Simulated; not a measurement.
Structure: an 8-atom cell of LaAlH6 (R-3m) from a materials database, at its r2SCAN minimum. Space group R-3m (No. 166), trigonal; a = 6.523 Å, c = 6.297 Å in the conventional setting, 9.67 Å³ an atom. Around La lie 12 H at 2.44 Å; around Al lie 6 H at 1.72 Å; around H lie 1 Al at 1.72 Å and 2 La at 2.44 Å.

```
La Al H
1.0
     3.26172    1.88316    2.09893
    -3.26172    1.88316    2.09893
     0.00000   -3.76631    2.09893
La Al H
1 1 6
Direct
  0.50000 0.50000 0.50000
  0.00000 0.00000 0.00000
  0.93925 0.29162 0.29162
  0.29162 0.93925 0.29162
  0.29162 0.29162 0.93925
  0.06075 0.70838 0.70838
  0.70838 0.06075 0.70838
  0.70838 0.70838 0.06075
```

The questions ask for values computed with a plane-wave code on this geometry. No spin polarisation and no zero-point or thermal motion.

Given (6×6×6 mesh): r2SCAN gives an indirect gap of 2.95 eV, from L to Γ; the least direct gap is 3.52 eV at Γ–F (0.70 of the way from Γ).

(1) How does the gap change from r2SCAN to PBE (6×6×6)?

(2) How does the gap change from r2SCAN to HSE06 (4×4×4)?

(3) Roughly how does the cost of the HSE06 run (4×4×4) compare with r2SCAN's (6×6×6)?

Results:

(1) With PBE the valence top lies at L and the conduction bottom at Γ, 2.49 eV higher; the smallest vertical gap, at Γ–F (0.70 of the way from Γ), is 3.09 eV. The gap differs by -0.46 eV from r2SCAN's.

(2) With HSE06 the valence top lies at L and the conduction bottom at Γ, 3.36 eV higher; the smallest vertical gap, at Γ–F (0.70 of the way from Γ), is 4.05 eV. The gap differs by +0.41 eV from r2SCAN's.

(3) About 15 times as much (50 core-seconds against 3 core-seconds, on 4 threads of AMD EPYC 9R45 96-Core Processor (Zen 5), with other jobs on the host).

The runs are scalar-relativistic, without spin-orbit coupling.

The meshes of the hybrids are coarse, so their gaps aren't converged to the digits shown.
